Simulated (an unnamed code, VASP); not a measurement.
## Mo in VASP and in the unnamed code

```
CELL_PARAMETERS angstrom
-1.58381 1.58381 1.58381
1.58381 -1.58381 1.58381
1.58381 1.58381 -1.58381
ATOMIC_POSITIONS crystal
Mo 0.00000 0.00000 0.00000
```

Alike in both runs: task relaxation of cell and atoms; functional PBE; dispersion D4; k mesh 12 × 12 × 12; occupations fermi-dirac, width 0.05 eV; no spin polarisation.

```csv
,VASP,unnamed code
version,VASP 6.6.1,unnamed code
potentials or method,"VASP PAW PBE potentials, release 64 (Mo_sv), cutoff 600 eV","all-electron LAPW, scalar-relativistic"
```

```csv
,VASP,unnamed code,unnamed code less VASP
relaxed volume (Å³/atom),15.46,15.43,-0.027
relaxed cell length with the largest relative difference (Å),2.718,2.717,-0.0015
energy change over the relaxation (meV/atom),-10,-11,-1.2
```

The unnamed code ran all-electron here, so the differences hold the error of VASP's frozen core and of both bases.

Caveats: pairwise dispersion overbinds metals, which lowers pressure and volume (VASP).

How long it took:

|  | VASP | unnamed code |
| --- | --- | --- |
| wall time | not given | 19 s |
| run on | 1 core | 1 thread |
| processor | Intel Xeon Platinum 8259CL (Skylake/Cascade Lake) | Arm Neoverse V1 |
| launch command | `mpirun -np 1 vasp_std > vasp.out` | `dft run input.yaml --threads 1 --pin off --max-ram 3072MiB --backend cpu --events-out ev --progress --plain --runs-dir out` |

Each run was timed once on a shared host, so it is rough. The unnamed code's time covers its whole relaxation, of 5 steps. The unnamed code was a development build.
